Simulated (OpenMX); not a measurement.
# TiAs (P1) in OpenMX: convergence with criterion

Aim: find how far criterion must go before the results for TiAs settle, at LDA. This setting moves, with any that are tied to it; all else stays.

Program: OpenMX 3.8.5. These are calculated values, not measurements. Logs are shortened: lines on timing, memory, paths and dates and some standing lists are left out, and cuts for length are marked.

### 1 The cell of the first run

The typed cell holds 4 atoms: a = 3.680 Å, b = 3.680 Å, c = 6.024 Å, α = 90.00°, β = 90.00°, γ = 120.00°.

The cell is a database's computed one.

The cell isn't the ideal one: atoms moved at random, drawn with an rms of 0.1 Å.

### 2 With criterion 1.0e-3

TiAs.dat reads:

```
System.CurrrentDirectory             ./
System.Name                          TiAs
DATA.PATH                            ./DFT_DATA13
level.of.stdout                      1
level.of.fileout                     0
Species.Number                       2
<Definition.of.Atomic.Species
  As  As7.0-s3p2d1           As_CA13
  Ti  Ti7.0-s2p2d1           Ti_CA13
Definition.of.Atomic.Species>

Atoms.Number                         4
Atoms.SpeciesAndCoordinates.Unit     FRAC
<Atoms.SpeciesAndCoordinates
    1  As    0.3392900000    0.6677070000    0.2334540000   7.500  7.500
    2  As    0.6609420000    0.3105900000    0.7580980000   7.500  7.500
    3  Ti    0.0114640000    0.0170210000   -0.0076480000   6.000  6.000
    4  Ti   -0.0123870000   -0.0127270000    0.5072390000   6.000  6.000
Atoms.SpeciesAndCoordinates>

Atoms.UnitVectors.Unit               Ang
<Atoms.UnitVectors
     3.6801875022    0.0000000000    0.0000000000
    -1.8400937511    3.1871358676    0.0000000000
     0.0000000000    0.0000000000    6.0236670400
Atoms.UnitVectors>

scf.XcType                           LDA
scf.SpinPolarization                 off
scf.ElectronicTemperature            580.226
scf.energycutoff                     500.0
scf.maxIter                          100
scf.EigenvalueSolver                 band
scf.Kgrid                            7 7 5
scf.Mixing.Type                      rmm-diisk
scf.Init.Mixing.Weight               0.05
scf.Min.Mixing.Weight                0.001
scf.Max.Mixing.Weight                0.3
scf.Mixing.History                   25
scf.Mixing.StartPulay                8
scf.criterion                        1.0e-3
scf.stress.tensor                    on
MD.Type                              nomd
```

Potentials or basis: OpenMX 2013 LDA set, As7.0-s3p2d1, Ti7.0-s2p2d1, grid cutoff 500 Ry.

Launch:

```bash
$ openmx TiAs.dat -nt 1 > TiAs.std
```

TiAs.out:

```text
Required cutoff energy (Ryd) for 3D-grids = 500.0000
      Used cutoff energy (Ryd) for 3D-grids = 479.9539, 479.9539, 499.7470
  Num. of grids of a-, b-, and c-axes = 42, 42, 81

  Num.Grid1.    42
  Num.Grid2.    42
  Num.Grid3.    81

  Cell_Volume =    476.790934594698 (Bohr^3)
  GridVol     =      0.003336909203 (Bohr^3)
  Cell vectors (bohr) of the grid cell (gtv)
    gtv_a =  0.165584427756,  0.000000000000,  0.000000000000
    gtv_b = -0.082792213878,  0.143400320908,  0.000000000000
    gtv_c =  0.000000000000,  0.000000000000,  0.140531853729
    |gtv_a| =  0.165584427756
    |gtv_b| =  0.165584427756
    |gtv_c| =  0.140531853729

***********************************************************

***********************************************************
                  SCF history at MD= 1
***********************************************************

   SCF=   1  NormRD=  1.000000000000  Uele= -63.020451870424
   SCF=   2  NormRD=  1.286870639011  Uele= -63.077942265879
   SCF=   3  NormRD=  1.238384723054  Uele= -63.098020829675
   SCF=   4  NormRD=  0.700279869897  Uele= -63.364299629566
   SCF=   5  NormRD=  0.590475785541  Uele= -63.553728705072
   SCF=   6  NormRD=  1.003535741896  Uele= -63.654194157922
   SCF=   7  NormRD=  0.301195043714  Uele= -63.674685484636
   SCF=   8  NormRD=  0.246186977596  Uele= -63.694101831108
   SCF=   9  NormRD=  0.354095485672  Uele= -63.799490968065
   SCF=  10  NormRD=  0.033685078652  Uele= -63.863636752085
   SCF=  11  NormRD=  0.015145766972  Uele= -63.863537629536

***********************************************************
        Total energy (Hartree) at MD = 1
***********************************************************

  Uele.        -63.863537629536

  Ukin.        251.231721164206
  UH0.       -4071.272910217093
  UH1.           0.013639497853
  Una.        -274.411352472572
  Unl.          13.152265526394
  Uxc0.        -25.411779272396
  Uxc1.        -25.411779272396
  Ucore.      3801.307020923314
  Uhub.          0.000000000000
  Ucs.           0.000000000000
  Uzs.           0.000000000000
  Uzo.           0.000000000000
  Uef.           0.000000000000
  UvdW           0.000000000000
  Utot.       -330.803174122689

  Note:
[... 19 lines left out ...]
  (see also PRB 72, 045121(2005) for the energy contributions)

  Chemical potential (Hartree)      -0.214809916756

***********************************************************
           Eigenvalues (Hartree) of SCF KS-eq.
***********************************************************

   Chemical Potential (Hatree) =  -0.21480991675589
   Number of States            =  54.00000000000001
   Eigenvalues
              Up-spin           Down-spin

   kloop=0
   k1=  -0.42857 k2=  -0.42857 k3=  -0.40000

    1   -2.31441718437588  -2.31441718437588
    2   -2.30799303854475  -2.30799303854475
    3   -1.51548093708312  -1.51548093708312
    4   -1.51489795366113  -1.51489795366113
    5   -1.51432966845422  -1.51432966845422
    6   -1.51412734368495  -1.51412734368495
[... 65 lines left out ...]
   33   -0.15363205908608  -0.15363205908608
   34   -0.08980239600314  -0.08980239600314
   [... 20 higher levels ...]

   [... 120 further k-points ...]

   kloop=122
   k1=   0.00000 k2=  -0.00000 k3=   0.00000

    1   -2.31472367938133  -2.31472367938133
    2   -2.30831527419938  -2.30831527419938
    3   -1.51509512973944  -1.51509512973944
    4   -1.51448702705961  -1.51448702705961
    5   -1.51401409228532  -1.51401409228532
    6   -1.51392741299405  -1.51392741299405
[... 26 lines left out ...]
   33   -0.15906332592534  -0.15906332592534
   34   -0.10467500209613  -0.10467500209613
   [... 20 higher levels ...]

***********************************************************
                   Mulliken populations
***********************************************************

  Total spin moment (muB)   0.000000000

                    Up spin      Down spin     Sum           Diff
      1   As      7.548898445  7.548898445  15.097796890   0.000000000
      2   As      7.565337339  7.565337339  15.130674679   0.000000000
      3   Ti      5.950335721  5.950335721  11.900671442   0.000000000
      4   Ti      5.935428495  5.935428495  11.870856989   0.000000000

 Sum of MulP: up   =    27.00000 down          =    27.00000
              total=    54.00000 ideal(neutral)=    54.00000

  Decomposed Mulliken populations

    1   As          Up spin      Down spin     Sum           Diff
            multiple
  s           0    0.881137305  0.881137305   1.762274611   0.000000000
   sum over m      0.881137305  0.881137305   1.762274611   0.000000000
  s           1    0.002564608  0.002564608   0.005129217   0.000000000
   sum over m      0.002564608  0.002564608   0.005129217   0.000000000
  s           2    0.001256471  0.001256471   0.002512942   0.000000000
   sum over m      0.001256471  0.001256471   0.002512942   0.000000000
   sum over m+mul  0.884958385  0.884958385   1.769916770   0.000000000
  px          0    0.561899807  0.561899807   1.123799615   0.000000000
  py          0    0.562095096  0.562095096   1.124190192   0.000000000
  pz          0    0.562524770  0.562524770   1.125049541   0.000000000
   sum over m      1.686519674  1.686519674   3.373039347   0.000000000
  px          1   -0.006174540 -0.006174540  -0.012349079   0.000000000
  py          1   -0.005673442 -0.005673442  -0.011346885   0.000000000
  pz          1   -0.009018595 -0.009018595  -0.018037190   0.000000000
   sum over m     -0.020866577 -0.020866577  -0.041733154   0.000000000
   sum over m+mul  1.665653097  1.665653097   3.331306193   0.000000000
  d3z^2-r^2   0    0.999738860  0.999738860   1.999477720   0.000000000
  dx^2-y^2    0    0.999665731  0.999665731   1.999331462   0.000000000
  dxy         0    0.999659282  0.999659282   1.999318564   0.000000000
  dxz         0    0.999618223  0.999618223   1.999236447   0.000000000
  dyz         0    0.999604867  0.999604867   1.999209734   0.000000000
   sum over m      4.998286964  4.998286964   9.996573927   0.000000000
   sum over m+mul  4.998286964  4.998286964   9.996573927   0.000000000
[... 52 lines left out ...]
            multiple
  s           0    0.995355057  0.995355057   1.990710114   0.000000000
   sum over m      0.995355057  0.995355057   1.990710114   0.000000000
  s           1    0.212471721  0.212471721   0.424943442   0.000000000
   sum over m      0.212471721  0.212471721   0.424943442   0.000000000
   sum over m+mul  1.207826778  1.207826778   2.415653556   0.000000000
  px          0    0.994764801  0.994764801   1.989529601   0.000000000
  py          0    0.994972388  0.994972388   1.989944775   0.000000000
  pz          0    0.992797556  0.992797556   1.985595111   0.000000000
   sum over m      2.982534744  2.982534744   5.965069488   0.000000000
  px          1    0.076017848  0.076017848   0.152035696   0.000000000
  py          1    0.079529073  0.079529073   0.159058146   0.000000000
  pz          1    0.066028231  0.066028231   0.132056463   0.000000000
   sum over m      0.221575152  0.221575152   0.443150305   0.000000000
   sum over m+mul  3.204109896  3.204109896   6.408219792   0.000000000
  d3z^2-r^2   0    0.382744290  0.382744290   0.765488581   0.000000000
  dx^2-y^2    0    0.273386608  0.273386608   0.546773216   0.000000000
  dxy         0    0.272058419  0.272058419   0.544116837   0.000000000
  dxz         0    0.299703146  0.299703146   0.599406292   0.000000000
  dyz         0    0.295599358  0.295599358   0.591198716   0.000000000
   sum over m      1.523491821  1.523491821   3.046983641   0.000000000
   sum over m+mul  1.523491821  1.523491821   3.046983641   0.000000000

***********************************************************
       xyz-coordinates (Ang) and forces (Hartree/Bohr)
***********************************************************

<coordinates.forces
  4
    1    As     0.02001   2.12807   1.40625  -0.003128674837  0.001672120409  0.021774273518
    2    As     1.86088   0.98989   4.56653  -0.004888915123  0.014673907812 -0.019161209097
    3    Ti     0.01087   0.05425   5.97760   0.001456350540 -0.016515382977  0.009061335345
    4    Ti     1.81793   3.14657   3.05544   0.006724046272  0.000596412331 -0.011520445676
coordinates.forces>

***********************************************************
       Fractional coordinates of the final structure
***********************************************************

     1     As     0.33929000000000   0.66770700000000   0.23345400000000
     2     As     0.66094200000000   0.31059000000000   0.75809800000000
     3     Ti     0.01146400000000   0.01702100000000   0.99235200000000
     4     Ti     0.98761300000000   0.98727300000000   0.50723900000000
```

Wall time 83 s (1 thread of Arm Neoverse V2, shared host); peak memory 1.1 GiB.

What came out:

- Free energy: -9001.6442 eV
- Pressure: -4.3 GPa
- Largest force: 1.266 eV/Å
- Band gap on the k mesh: none (metal or under the smearing width)
- Mulliken charges: As -0.10, -0.13; Ti +0.10, +0.13 e

### 3 With criterion 1.0e-4

Edit TiAs.dat of step 2 so:

```diff
@@ -40,3 +40,3 @@
 scf.Mixing.StartPulay                8
-scf.criterion                        1.0e-3
+scf.criterion                        1.0e-4
 scf.stress.tensor                    on
```

Potentials or basis: OpenMX 2013 LDA set, As7.0-s3p2d1, Ti7.0-s2p2d1, grid cutoff 500 Ry.

Launch:

```bash
$ openmx TiAs.dat -nt 1 > TiAs.std
```

It took 96 s on 1 thread of Arm Neoverse V2, shared host; peak memory 1.1 GiB.

Results:

| Property | Result |
| --- | --- |
| Free energy | -9001.6488 eV |
| Pressure | -4.2 GPa |
| Largest force | 1.264 eV/Å |
| Band gap on the k mesh | none (metal or under the smearing width) |
| Mulliken charges | As -0.10, -0.14; Ti +0.10, +0.13 e |

### 4 With criterion 1.0e-5

Edit TiAs.dat of step 3 so:

```diff
@@ -40,3 +40,3 @@
 scf.Mixing.StartPulay                8
-scf.criterion                        1.0e-4
+scf.criterion                        1.0e-5
 scf.stress.tensor                    on
```

Launch:

```bash
$ openmx TiAs.dat -nt 1 > TiAs.std
```

Run time: 99 s. Hardware: 1 thread of Arm Neoverse V2, shared host; peak memory 1.1 GiB.

Results:

```yaml
Free_energy: -9001.6488 eV
Pressure: -4.2 GPa
Largest_force: 1.264 eV/Å
Band_gap_on_the_k_mesh: none (metal or under the smearing width)
Mulliken_charges: As -0.10, -0.14; Ti +0.10, +0.13 e
```

### 5 With criterion 1.0e-6

Edit TiAs.dat of step 4 so:

```diff
@@ -40,3 +40,3 @@
 scf.Mixing.StartPulay                8
-scf.criterion                        1.0e-5
+scf.criterion                        1.0e-6
 scf.stress.tensor                    on
```

Launch:

```bash
$ openmx TiAs.dat -nt 1 > TiAs.std
```

It took 1.8 min on 1 thread of Arm Neoverse V2, shared host; peak memory 1.1 GiB.

What came out:

| Item | Value |
| --- | --- |
| Free energy | -9001.6488 eV |
| Pressure | -4.2 GPa |
| Largest force | 1.264 eV/Å |
| Band gap on the k mesh | none (metal or under the smearing width) |
| Mulliken charges | As -0.10, -0.14; Ti +0.10, +0.13 e |

### 6 With criterion 1.0e-7

Edit TiAs.dat of step 5 so:

```diff
@@ -40,3 +40,3 @@
 scf.Mixing.StartPulay                8
-scf.criterion                        1.0e-6
+scf.criterion                        1.0e-7
 scf.stress.tensor                    on
```

Potentials or basis: OpenMX 2013 LDA set, As7.0-s3p2d1, Ti7.0-s2p2d1, grid cutoff 500 Ry.

Launch:

```bash
$ openmx TiAs.dat -nt 1 > TiAs.std
```

It took 1.7 min on 1 thread of Arm Neoverse V2, shared host; peak memory 1.1 GiB.

Results:

```yaml
Free_energy: -9001.6488 eV
Pressure: -4.2 GPa
Largest_force: 1.264 eV/Å
Band_gap_on_the_k_mesh: none (metal or under the smearing width)
Mulliken_charges: As -0.10, -0.14; Ti +0.10, +0.13 e
```

### 7 With criterion 1.0e-8

Edit TiAs.dat of step 6 so:

```diff
@@ -40,3 +40,3 @@
 scf.Mixing.StartPulay                8
-scf.criterion                        1.0e-7
+scf.criterion                        1.0e-8
 scf.stress.tensor                    on
```

Launch:

```bash
$ openmx TiAs.dat -nt 1 > TiAs.std
```

Run time: 1.9 min. Hardware: 1 thread of Arm Neoverse V2, shared host; peak memory 1.1 GiB.

What came out:

| Quantity | Value |
| --- | --- |
| Free energy | -9001.6488 eV |
| Pressure | -4.2 GPa |
| Largest force | 1.264 eV/Å |
| Band gap on the k mesh | none (metal or under the smearing width) |
| Mulliken charges | As -0.10, -0.14; Ti +0.10, +0.13 e |

### 8 With criterion 1.0e-9

Edit TiAs.dat of step 7 so:

```diff
@@ -40,3 +40,3 @@
 scf.Mixing.StartPulay                8
-scf.criterion                        1.0e-8
+scf.criterion                        1.0e-9
 scf.stress.tensor                    on
```

Launch:

```bash
$ openmx TiAs.dat -nt 1 > TiAs.std
```

Run time: 2 min. Hardware: 1 thread of Arm Neoverse V2, shared host; peak memory 1.1 GiB.

Results:

| Quantity | Value |
| --- | --- |
| Free energy | -9001.6488 eV |
| Pressure | -4.2 GPa |
| Largest force | 1.264 eV/Å |
| Band gap on the k mesh | none (metal or under the smearing width) |
| Mulliken charges | As -0.10, -0.14; Ti +0.10, +0.13 e |

### 9 With criterion 1.0e-10

Edit TiAs.dat of step 8 so:

```diff
@@ -40,3 +40,3 @@
 scf.Mixing.StartPulay                8
-scf.criterion                        1.0e-9
+scf.criterion                        1.0e-10
 scf.stress.tensor                    on
```

Potentials or basis: OpenMX 2013 LDA set, As7.0-s3p2d1, Ti7.0-s2p2d1, grid cutoff 500 Ry.

Launch:

```bash
$ openmx TiAs.dat -nt 1 > TiAs.std
```

It took 2 min on 1 thread of Arm Neoverse V2, shared host; peak memory 1.1 GiB.

Results (log left out):

```yaml
Free_energy: -9001.6488 eV
Pressure: -4.2 GPa
Largest_force: 1.264 eV/Å
Band_gap_on_the_k_mesh: none (metal or under the smearing width)
Mulliken_charges: As -0.10, -0.14; Ti +0.10, +0.13 e
```

### 10 Result

| criterion | energy less the tightest run, at zero smearing (meV/atom) | largest force (eV/Å) | SCF cycles | CPU time (s) | peak memory (GiB) |
| --- | --- | --- | --- | --- | --- |
| 1.0e-3 | 1.17 | 1.266 | 11 | 83 | 1.1 |
| 1.0e-4 | 0.00 | 1.264 | 15 | 96 | 1.1 |
| 1.0e-5 | 0.00 | 1.264 | 16 | 99 | 1.1 |
| 1.0e-6 | 0.00 | 1.264 | 18 | 110 | 1.1 |
| 1.0e-7 | 0.00 | 1.264 | 18 | 100 | 1.1 |
| 1.0e-8 | 0.00 | 1.264 | 21 | 110 | 1.1 |
| 1.0e-9 | 0.00 | 1.264 | 22 | 120 | 1.1 |
| 1.0e-10 | 0.00 | 1.264 | 23 | 120 | 1.1 |

Against the tightest run, the energy stays within 1 meV/atom from 1.0e-4 on; the largest force stays within 0.005 eV/Å from 1.0e-3 on. The tightest run that finished is the yardstick and may itself not be fully converged.

Caveats: the transition metal has a single d function, too few for pressures, volumes and moments; the basis of atomic orbitals isn't converged, which shifts pressures, moduli and gaps.
